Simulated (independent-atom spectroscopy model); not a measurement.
# Simulated characterisation of Al₂HgS₄

Density 4.114 g/cm³ (from a cell in the Crystallography Open Database); formula mass 383 g/mol; mass fractions Al 14.1 %, Hg 52.4 %, S 33.5 %.

**Microprobe k-ratios.** k-ratios are calculated against notional pure-element standards by Monte Carlo with 8000 tracks; absorption is included, secondary fluorescence is not, and H to Be give no line.

Beam 20 keV at normal incidence, take-off angle 40°.

| line | mass share (%) | k-ratio | k / mass fraction | escaping fraction | mean depth (nm) |
| --- | --- | --- | --- | --- | --- |
| Al Kα | 14.1 | 0.106 | 0.75 | 0.55 | 710 |
| Hg Mα | 52.4 | 0.462 | 0.88 | 0.71 | 690 |
| S Kα | 33.5 | 0.301 | 0.90 | 0.70 | 680 |

**Electron backscattering and penetration.** Simulated by single-scattering Monte Carlo in a thick homogeneous target (6000 tracks per energy, so values carry statistical noise): Dirac partial-wave elastic cross sections of free atoms and continuous slowing down by the Joy-Luo formula, without straggling or secondary electrons. Tracks are followed down to 3 % of the beam energy or 100 eV, whichever is larger.

Beam tilt 70° from the normal.

| beam (keV) | backscatter coefficient | mean exit energy / beam energy | depth holding 99 % of tracks (nm) | median deposition depth (nm) | radius holding 90 % of exits (nm) |
| --- | --- | --- | --- | --- | --- |
| 5 | 0.58 | 0.79 | 220 | 48 | 140 |
| 10 | 0.60 | 0.82 | 640 | 160 | 390 |
| 25 | 0.62 | 0.82 | 2900 | 710 | 1700 |

Cost: of two timed runs behind this (inputs of 7 atoms), the shorter took 0.95 s of wall time and the longer 0.99 s, on one thread of Intel Xeon at 2.6 GHz (Ice Lake). The hosts were shared, so the times are rough.
